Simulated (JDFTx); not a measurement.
TiPt under changes of volume

One of the cells (16.261 Å³/atom); the others are scaled copies at fixed shape and fractional positions:

```
Pt Ti
1.0
     3.19200    0.00000    0.00000
     0.00000    3.19200    0.00000
     0.00000    0.00000    3.19200
Pt Ti
1 1
Direct
  0.00000 0.00000 0.00000
  0.50000 0.50000 0.50000
```

```yaml
Program: JDFTx 1.7.0 (patched build)
Functional: PBE
Potentials_or_basis: PseudoDojo-SR-PBE-0.5-standard
Cutoff: 1143 eV
Density_cutoff: 9143 eV
k_mesh: 8 × 8 × 8
Occupations: fermi-dirac, width 0.05 eV
Spin: no spin polarisation
```

```tsv
volume (Å³/atom)	energy over the lowest point (meV/atom)	pressure (GPa)
15.286	23.69	10.3
15.611	7.43	5.7
15.936	0.00	1.6
16.261	0.46	-2.0
16.587	?	?
16.912	21.77	-8.2
17.237	41.20	-10.8
```

Task: What does the run at 16.587 Å³/atom give?

Result: Energy over the lowest point 7.97 meV/atom; pressure -5.3 GPa.

Worked out: A Birch-Murnaghan fit of order 3 (a polynomial in V^(-2/3)) to the other rows has its minimum at 16.08 Å³/atom with B0 = V·E''(V) = 183 GPa and B' = 4.6. It gives 7.98 meV/atom at 16.587 Å³/atom, against the run's 7.97, and -dE/dV = -5.3 GPa, against -5.3.

Energies are extrapolated to zero smearing.

Timing: 7 timed runs behind this (PBE equation of state; inputs of 2 atoms) took 1.8 to 2.8 min of wall time each (median 2.5 min), on one thread of Arm Neoverse V1. Launch command: `jdftx -c 1 -i TiPt.in -o TiPt.out`. The hosts were shared with other jobs.
